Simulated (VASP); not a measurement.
# TiNi (Pm-3m) in VASP: single point with PBE

Aim: the single point of TiNi with PBE.

Program: VASP 6.6.1. These are calculated values, not measurements. Logs are shortened: lines on timing, memory, paths and dates and some standing lists are left out, and cuts for length are marked.

### 1 The undisturbed crystal

Symmetry: Pm-3m, No. 221, cubic system. The conventional cell has a = 3.015 Å, b = 3.015 Å, c = 3.015 Å, α = 90.00°, β = 90.00°, γ = 90.00°. Ti (site symmetry m-3m) is surrounded by 8 Ni at 2.61 Å. Ni (site symmetry m-3m) is surrounded by 8 Ti at 2.61 Å.

### 2 Single point, PBE, collinear spin, typed start (z stretched by +4 % at fixed volume)

INCAR reads:

```
SYSTEM = TiNi
ALGO = Normal ; EDIFF = 1E-6
ENCUT = 520 ; GGA = PE
ISIF = 2 ; ISMEAR = -1
ISPIN = 2 ; LASPH = .TRUE.
LCHARG = .FALSE. ; LMAXMIX = 4
LORBIT = 11 ; LREAL = .FALSE.
LWAVE = .FALSE. ; MAGMOM = 0 1.5
NBANDS = 22 ; NELM = 150
PREC = Accurate ; SIGMA = 0.05
```

KPOINTS reads:

```
k-points
0
G
  12 12 12
  0 0 0
```

POSCAR reads:

```
TiNi
1.0
    2.9564507372      0.0000000000      0.0000000000
    0.0000000000      2.9564507372      0.0000000000
    0.0000000000      0.0000000000      3.1356000000
Ti Ni
1 1
Direct
    0.5000000000      0.5000000000      0.5000000000
    0.0000000000      0.0000000000      0.0000000000
```

Potentials or basis: VASP PAW PBE potentials, release 64 (Ti_sv, Ni).

Command:

```console
$ cat potpaw_PBE.64/Ti_sv/POTCAR potpaw_PBE.64/Ni/POTCAR > POTCAR
$ mpirun -np 1 vasp_std > vasp.out
```

OUTCAR:

```text
SYSTEM = TiNi
   EDIFF = 1E-6
   ENCUT = 520
   GGA = PE
   ISIF = 2
   ISMEAR = -1
   ISPIN = 2
   LASPH = .TRUE.
   LORBIT = 11
   LREAL = .FALSE.
   NELM = 150
   PREC = Accurate

 ion  position               nearest neighbor table
   1  0.500  0.500  0.500-   2 2.61   2 2.61   2 2.61   2 2.61   2 2.61   2 2.61   2 2.61   2 2.61

   2  0.000  0.000  0.000-   1 2.61   1 2.61   1 2.61   1 2.61   1 2.61   1 2.61   1 2.61   1 2.61

  LATTYP: Found a simple tetragonal cell.
 ALAT       =     2.9564507372
 C/A-ratio  =     1.0605960588

  Lattice vectors:

 A1 = (   2.9564507372,   0.0000000000,   0.0000000000)
 A2 = (   0.0000000000,   2.9564507372,   0.0000000000)
 A3 = (   0.0000000000,   0.0000000000,   3.1356000000)

Analysis of symmetry for initial positions (statically):
=====================================================================
 Subroutine PRICEL returns:
 Original cell was already a primitive cell.

 Routine SETGRP: Setting up the symmetry group for a
 simple tetragonal supercell.

 Subroutine GETGRP returns: Found 16 space group operations
 (whereof 16 operations were pure point group operations)
 out of a pool of 16 trial point group operations.

The static configuration has the point symmetry D_4h.

Analysis of symmetry for dynamics (positions and initial velocities):
=====================================================================
 Subroutine PRICEL returns:
 Original cell was already a primitive cell.

 Routine SETGRP: Setting up the symmetry group for a
 simple tetragonal supercell.

 Subroutine GETGRP returns: Found 16 space group operations
 (whereof 16 operations were pure point group operations)
 out of a pool of 16 trial point group operations.

The dynamic configuration has the point symmetry D_4h.

Analysis of structural, dynamic, and magnetic symmetry:
=====================================================================
 Subroutine PRICEL returns:
 Original cell was already a primitive cell.

 Routine SETGRP: Setting up the symmetry group for a
 simple tetragonal supercell.

 Subroutine GETGRP returns: Found 16 space group operations
 (whereof 16 operations were pure point group operations)
 out of a pool of 16 trial point group operations.

The overall configuration has the point symmetry D_4h.

 Subroutine INISYM returns: Found 16 space group operations
 (whereof 16 operations are pure point group operations),
 and found     1 'primitive' translations

----------------------------------------------------------------------------------------

                                     Primitive cell

  volume of cell :      27.4070

  direct lattice vectors                    reciprocal lattice vectors
     2.956450737  0.000000000  0.000000000     0.338243417  0.000000000  0.000000000
     0.000000000  2.956450737  0.000000000     0.000000000  0.338243417  0.000000000
     0.000000000  0.000000000  3.135600000     0.000000000  0.000000000  0.318918229

  length of vectors
     2.956450737  2.956450737  3.135600000     0.338243417  0.338243417  0.318918229

  position of ions in fractional coordinates (direct lattice)
     0.500000000  0.500000000  0.500000000
     0.000000000  0.000000000  0.000000000

  ion indices of the primitive-cell ions
   primitive index   ion index
                 1           1
                 2           2

----------------------------------------------------------------------------------------

 KPOINTS: k-points

Automatic generation of k-mesh.
 Grid dimensions read from file:
 generate k-points for:   12   12   12

 Generating k-lattice:

  Cartesian coordinates                     Fractional coordinates (reciprocal lattice)
     0.028186951  0.000000000  0.000000000     0.083333333  0.000000000  0.000000000
     0.000000000  0.028186951  0.000000000     0.000000000  0.083333333  0.000000000
     0.000000000  0.000000000  0.026576519     0.000000000  0.000000000  0.083333333

  Length of vectors
     0.028186951  0.028186951  0.026576519

  Shift w.r.t. Gamma in fractional coordinates (k-lattice)
     0.000000000  0.000000000  0.000000000

 Subroutine IBZKPT returns following result:
 ===========================================

 Found    196 irreducible k-points:

 Following reciprocal coordinates:
            Coordinates               Weight
  0.000000  0.000000  0.000000      1.000000
  0.083333  0.000000  0.000000      4.000000
  0.166667  0.000000  0.000000      4.000000
  0.250000  0.000000  0.000000      4.000000
  0.333333  0.000000  0.000000      4.000000
  0.416667  0.000000  0.000000      4.000000
[... 16 lines left out ...]
  0.333333  0.333333  0.000000      4.000000
  0.416667  0.333333  0.000000      8.000000
 [... further k-points ...]
   k-points           NKPTS =    196   k-points in BZ     NKDIM =    196   number of bands    NBANDS=     22
   number of dos      NEDOS =    301   number of ions     NIONS =      2
   total plane-waves  NPLWV =  13824
   dimension x,y,z NGX =    24 NGY =   24 NGZ =   24
   dimension x,y,z NGXF=    48 NGYF=   48 NGZF=   48
   ions per type =               1   1
   NGX,Y,Z   is equivalent  to a cutoff of  13.50, 13.50, 12.72 a.u.
   NGXF,Y,Z  is equivalent  to a cutoff of  26.99, 26.99, 25.45 a.u.
 SYSTEM =  TiNi
   PREC   = accura    normal or accurate (medium, high low for compatibility)
   ISTART =      0    job   : 0-new  1-cont  2-samecut
   ICHARG =      2    charge: 1-file 2-atom 10-const
   ISPIN  =      2    spin polarized calculation?
   LNONCOLLINEAR =      F non collinear calculations
   LSORBIT =      F    spin-orbit coupling
   LASPH  =      T    aspherical Exc in radial PAW
   ENCUT  =  520.0 eV  38.22 Ry    6.18 a.u.   5.50  5.50  5.83*2*pi/ulx,y,z
   NELM   =    150;   NELMIN=  2; NELMDL= -5     # of ELM steps
   EDIFF  = 0.1E-05   stopping-criterion for ELM
   LREAL  =      F    real-space projection
   EDIFFG = 0.1E-04   stopping-criterion for IOM
   NSW    =      0    number of steps for IOM
   IBRION =     -1    ionic relax: 0-MD 1-quasi-New 2-CG
   NFREE  =      0    steps in history (QN), initial steepest desc. (CG)
   ISIF   =      2    stress and relaxation
   ISYM   =      2    0-nonsym 1-usesym 2-fastsym
   POTIM  = 0.5000    time-step for ionic-motion
   TEBEG  =    0.0;   TEEND  =   0.0 temperature during run
   PSTRESS=    0.0 pullay stress
   NELECT =      22.0000    total number of electrons
   NUPDOWN=      -1.0000    fix difference up-down
   EMIN   =  10.00;   EMAX   =-10.00  energy-range for DOS
   EFERMI =   0.00;   METHOD = LEGACY
   ISMEAR =    -1;   SIGMA  =   0.05  broadening in eV -4-tet -1-fermi 0-gaus
   EFERMI_NEDOS =   21; number of points for ismear=-14 and -15
   IALGO  =     38    algorithm
   IMIX   =      4    mixing-type and parameters
     AMIX     =   0.40;   BMIX     =  1.00
     AMIX_MAG =   1.60;   BMIX_MAG =  1.00
  volume/ion in A,a.u.               =      13.70        92.48
  Fermi-wavevector in a.u.,A,eV,Ry     =   1.521464  2.875150 31.495492  2.314853
  Thomas-Fermi vector in A             =   2.630176
   LORBIT       =     11    0 simple, 1 ext, 2 COOP (PROOUT), +10 PAW based schemes
   GGA     = PE    functional components
   LHFCALC =     F    Hartree Fock is set to
   AEXX    =    0.0000 exact exchange contribution
   IVDW    =     0    specifies the selected vdW correction
   LEPSILON=     F    determine dielectric tensor
   LRPA    =     F    only Hartree local field effects (RPA)
 spin polarized calculation
  energy-cutoff  :      520.00
  volume of cell :       27.41
 maximum number of plane-waves:       759
 NGX is ok and might be reduce to    24
   NGX = 11   NGY = 11   NGZ = 11

 number of electron      21.9999987 magnetization       0.0230099

 number of electron      21.9999987 magnetization      -0.0004695

 Free energy of the ion-electron system (eV)
  ---------------------------------------------------
  ext. energy  EPLUGINS =         0.00000000
  ---------------------------------------------------
  free energy    TOTEN  =       -14.02820971 eV

  energy without entropy =      -14.00715774  energy(sigma->0) =      -14.01768373

 E-fermi :   9.2726     XC(G=0): -12.3587

 val. band max:        9.2668802265   @ k =   0.4167   0.4167   0.1667
 cond. band min:       9.2756763404   @ k =   0.4167   0.0833   0.1667
 fundamental gap:      0.0087961139
 Fermi energy:         9.2725629259

 spin component 1

 k-point     1 :       0.0000    0.0000    0.0000
  band No.  band energies     occupation
      1     -47.9360      1.00000
      2     -24.0911      1.00000
      3     -24.0059      1.00000
      4     -24.0059      1.00000
      5       1.5890      1.00000
      6       5.4822      1.00000
[... 14 lines left out ...]
     21      27.5750      0.00000
     22      29.4038      0.00000
[... 552 lines left out ...]
  band No.  band energies     occupation
      1     -47.8794      1.00000
      2     -24.2691      1.00000
      3     -24.2065      1.00000
      4     -24.0425      1.00000
      5       5.0171      1.00000
      6       5.6655      1.00000
[... 14 lines left out ...]
     21      25.2392      0.00000
     22      27.2680      0.00000

 [... further k-points ...]

 spin component 2

 k-point     1 :       0.0000    0.0000    0.0000
  band No.  band energies     occupation
      1     -47.9362      1.00000
      2     -24.0913      1.00000
      3     -24.0061      1.00000
      4     -24.0061      1.00000
      5       1.5889      1.00000
      6       5.4820      1.00000
[... 14 lines left out ...]
     21      27.5749      0.00000
     22      29.4037      0.00000
[... 552 lines left out ...]
  band No.  band energies     occupation
      1     -47.8795      1.00000
      2     -24.2693      1.00000
      3     -24.2067      1.00000
      4     -24.0427      1.00000
      5       5.0170      1.00000
      6       5.6654      1.00000
[... 14 lines left out ...]
     21      25.2390      0.00000
     22      27.2679      0.00000

 [... further k-points ...]
[... 5 lines left out ...]
  --------------------------------------------------------------------------------------
  -------------------------------------------------------------------------------------
  Total       -0.0936939     -0.0936939     -0.2641617      0.0000000      0.0000000      0.0000000
  in kB       -5.4772142     -5.4772142    -15.4425320      0.0000000      0.0000000      0.0000000
  external PRESSURE =      -8.7989868 kB  Pullay stress =       0.0000000 kB

 VOLUME and BASIS-vectors are now :
 -----------------------------------------------------------------------------
  energy-cutoff  :      520.00
  volume of cell :       27.41
      direct lattice vectors                 reciprocal lattice vectors
     2.956450737  0.000000000  0.000000000     0.338243417  0.000000000  0.000000000
     0.000000000  2.956450737  0.000000000     0.000000000  0.338243417  0.000000000
     0.000000000  0.000000000  3.135600000     0.000000000  0.000000000  0.318918229

 POSITION                                       TOTAL-FORCE (eV/Angst)
 -----------------------------------------------------------------------------------
      1.47823      1.47823      1.56780         0.000000      0.000000      0.000000
      0.00000      0.00000      0.00000         0.000000      0.000000      0.000000
 -----------------------------------------------------------------------------------
    total drift:                                0.000000      0.000000     -0.000000

  FREE ENERGIE OF THE ION-ELECTRON SYSTEM (eV)
  ---------------------------------------------------
  free  energy   TOTEN  =       -14.0282097140 eV

  energy  without entropy=      -14.0071577419  energy(sigma->0) =      -14.01768373

 total charge

# of ion       s       p       d       tot
------------------------------------------
    1        2.235   6.155   1.838  10.229
    2        0.568   0.459   8.312   9.340
--------------------------------------------------
tot          2.804   6.614  10.151  19.569

 magnetization (x)

# of ion       s       p       d       tot
------------------------------------------
    1       -0.000  -0.000  -0.000  -0.000
    2       -0.000  -0.000  -0.000  -0.000
--------------------------------------------------
tot         -0.000  -0.000  -0.000  -0.000
```

Run time: 1.9 min. Hardware: 1 thread of Intel Xeon Platinum 8488C (Sapphire Rapids), shared host; peak memory 0.29 GiB.

What came out:

```
Free energy                                           : -14.0282 eV
Pressure                                              : -0.9 GPa
Band gap on the k mesh                                : none (metal or under the smearing width)
Net moment                                            : 0.00 μB per cell
Valence electrons inside the program's atomic spheres : Ti 10.23; Ni 9.34
```

Caveat: the starting moments collapsed, and a magnetic state may lie lower.
